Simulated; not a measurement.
Ag vacancy in EuAgP, calculated

Computed with a plane-wave PAW code (scalar-relativistic, PAW set soft_2): PBEsol, collinear spin, 420 eV cutoff, k-mesh 3×3×3.

The relaxed host crystal (no gap at this level of theory):

```xyz
6
Lattice="4.3138 0.0000 0.0000 -2.1569 3.7359 0.0000 0.0000 0.0000 7.7912" Properties=species:S:1:pos:R:3 pbc="T T T"
Eu    0.0000    0.0000    0.0000
Eu    0.0000    0.0000    3.8956
Ag    0.0000    2.4906    5.8434
Ag    2.1569    1.2453    1.9478
P     0.0000    2.4906    1.9478
P     2.1569    1.2453    5.8434
```

Supercell of 24 atoms, rows of the matrix [[0,0,1],[-2,0,0],[0,-2,0]] times the cell vectors; Ag vacancy at (0.333, 0.667, 0.750) in fractions of the cell above. Atoms are relaxed at the host's cell. The cell loses 1 of its 8 Ag, so this is a heavily defective crystal.

Distances from the empty Ag site (Å), by shell of the perfect crystal:

```
shell  perfect crystal  relaxed, charge 0
  3 P             2.49               2.45
 6 Eu             3.16               3.06
```

```csv
charge,moment of the cell (μB),gap of the cell on the mesh (eV)
0,55.00,0.00
```

At charge 0 the unpaired electrons sit on atoms with moments (μB): 8 Eu of 6.72.

Formation energy of the neutral defect: 0.06 eV, taking atoms from and to the elements' standard states (no corrections for gases), so it belongs to those chemical potentials alone.

Relaxed cell at charge 0:

```
EuAgP V_Ag charge 0
1.0
     0.0000    0.0000    7.7912
    -8.6276    0.0000    0.0000
     4.3138   -7.4717    0.0000
Eu Ag P
8 7 8
Direct
  0.9917 0.0110 0.0055
  0.9976 0.0000 0.5000
  0.9917 0.4945 0.0055
  0.9917 0.4945 0.4890
  0.5083 0.4945 0.4890
  0.5083 0.4945 0.0055
  0.5024 0.0000 0.5000
  0.5083 0.0110 0.0055
  0.7500 0.3317 0.6658
  0.7500 0.8342 0.1683
  0.7500 0.8342 0.6658
  0.2500 0.1662 0.3338
  0.2500 0.1662 0.8324
  0.2500 0.6676 0.3338
  0.2500 0.6667 0.8333
  0.2500 0.3333 0.1667
  0.2500 0.3347 0.6674
  0.2500 0.8326 0.1653
  0.2500 0.8326 0.6674
  0.7500 0.1697 0.3303
  0.7500 0.1697 0.8394
  0.7500 0.6606 0.3303
  0.7500 0.6667 0.8333
```

Caveats: 4f shell without a U, which puts 4f levels too near the Fermi level; open f or d shells may hold a state above the lowest; small supercell, so energies and levels can be off by tenths of an eV; the atoms kept the symmetry of the start, so a distorted state could lie lower.

Wall time of the runs, where recorded: PBEsol single point (24 atoms), 35 s; PBEsol cell relaxation (6 atoms), 36 s; PBEsol relaxation (23 atoms), 3.4 min. They ran on 8 threads of Arm Neoverse V2. Launch command: `dft run input.yaml --threads 8 --pin off --max-ram 14336MiB --backend cpu --events-out ev --progress --plain --runs-dir out`. This isn't a like-for-like benchmark. The machines were shared with other jobs. The program was a development build.
